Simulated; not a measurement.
Runs of the program on ScF3. It takes space group Pm-3m (No. 221, cubic). The conventional cell has a = 4.012 Å, b = 4.012 Å, c = 4.012 Å, α = 90.00°, β = 90.00°, γ = 90.00°. Around Sc (site symmetry m-3m) lie 6 F at 2.01 Å. F (site symmetry 4/mmm) has 2 Sc at 2.01 Å as nearest neighbours.

| potentials or basis | cutoff (eV) | basis error allowed | gap on the mesh (eV) | pressure (GPa) |
| --- | --- | --- | --- | --- |
| all-electron PAW datasets made for the crystal | 400 | - | 6.32 | 0.6 |
| all-electron LAPW, non-relativistic | 355 | 0.002 eV/atom | 6.24 | (a) |
| all-electron LAPW, scalar-relativistic | 355 | 0.002 eV/atom | 6.32 | 0.6 |
| all-electron LAPW, inner shells corrected to Dirac's equation | 355 | 0.002 eV/atom | 6.32 | 0.6 |

Alike in all rows: task band structure; level PBEsol; no spin polarisation; cell as given; k mesh 7 × 7 × 7; smearing fermi-dirac 0.05 eV.

Q: Estimate the missing entries.

A: (a) 0.8.

A k mesh can miss the band edges.

The runs don't all hold the same shells in valence.

Timing: 4 timed runs behind this (PBEsol band structure; inputs of 4 atoms) needed 7 to 9.9 s of wall time each, on 2 threads of Arm Neoverse V2. The hosts were shared with other jobs. The program was a development build.
